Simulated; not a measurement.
Crystal: InP.

```
In P
1.0
     4.16811    0.00000    0.00000
    -2.08406    3.60969    0.00000
     0.00000    0.00000    6.83999
In P
2 2
Cartesian
  0.0000 2.4065 0.0013
  2.0841 1.2032 3.4213
  0.0000 2.4065 2.5637
  2.0841 1.2032 5.9837
```

Measurements of this composition are mostly on another form, of space group No. 216.

Program: an electronic-structure code. Alike in all runs: level PBE; potentials or basis built-in PAW; cell as given; smearing fermi-dirac 0.05 eV. Hardware: 2 threads of Arm Neoverse V1, with other jobs on the host.

Task: Order these runs on this cell by their wall time, lowest first.
A. task single point; spin off; k mesh 10 × 10 × 6; cutoff (eV) 420
B. task single point; spin off; k mesh 7 × 7 × 4; cutoff (eV) 350
C. task band structure; spin SOC, no magnetisation; k mesh 7 × 7 × 4; cutoff (eV) 420; points for each segment of the path 14

Result: B (2.4 s), A (6.6 s), C (67 s).

Caveats: the cutoff lies under the one recommended for these potentials (some runs).
